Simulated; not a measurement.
## TiCo: the effect of functional

The system is TiCo.

```xyz
2
Lattice="2.9861 0.0000 0.0000 0.0000 2.9861 0.0000 0.0000 0.0000 2.9861" Properties=species:S:1:pos:R:3 pbc="T T T"
Co    1.4931    1.4931    1.4931
Ti    0.0000    0.0000    0.0000
```

The cell comes from a database or a generator and needn't be the stable form of this composition.

Alike in all runs:

- Program: an electronic-structure code
- Task: band structure
- Potentials or basis: all-electron LAPW, scalar-relativistic
- Basis error allowed: 0.001 eV/atom
- k mesh: 9 × 9 × 9
- Occupations: fermi-dirac, width 0.05 eV
- Spin: collinear spin, ferromagnetic start
- Starting moments: [2.0, 1.0] μB

| functional | cutoff | pressure (GPa) | moment (μB) |
| --- | --- | --- | --- |
| PBEsol | 279 eV (chosen from the basis error) | -8.1 | 0.73 |
| LDA | 278 eV (chosen from the basis error) | -14.7 | 0.49 |
| r2SCAN | 279 eV (chosen from the basis error) | ? | ? |
| PBE | 279 eV (chosen from the basis error) | -0.5 | 0.83 |

Question: What does the run with functional r2SCAN give?

Answer: Pressure 0.7 GPa; moment 0.87 μB.

Caveats: the starting moments weren't kept (some runs).

Wall-clock times with 2 atoms in the input: LDA band structure, 13 s; PBE band structure, 14 s; PBEsol band structure, 14 s; r2SCAN band structure, 40 s. They ran on 2 threads of Arm Neoverse V1. This isn't a like-for-like benchmark. The hosts were shared, and the program was a development build.
